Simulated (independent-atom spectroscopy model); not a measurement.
Simulated microprobe data: single-scattering Monte Carlo (8000 tracks, Dirac elastic cross sections, Joy-Luo stopping), k-ratios against notional pure-element standards, absorption on the way out, no fluorescence or Coster-Kronig feeding. H to Be give no line.

Question: At 25 keV and take-off angle 40° a compound of density 4.197 g/cm³ gives the k-ratios Na Kα 0.0511, Nb Lα 0.489, S Kα 0.326. It holds only these elements. What is its simplest formula?

Answer: The composition follows by iterating the matrix correction: NaNbS₂, with mass fractions Na 12.8 %, Nb 51.6 %, S 35.6 %. The matrix corrections, mass fraction over k-ratio, are Na 2.50, Nb 1.06, S 1.09; the escaping fractions of the generated X-rays are Na 0.24, Nb 0.68, S 0.72.

Run: 1.2 s of CPU time on 1 thread of Intel(R) Xeon(R) Processor @ 2.60GHz (shared host), peak memory 0.87 GiB. The time includes the standards where they had not yet been cached.
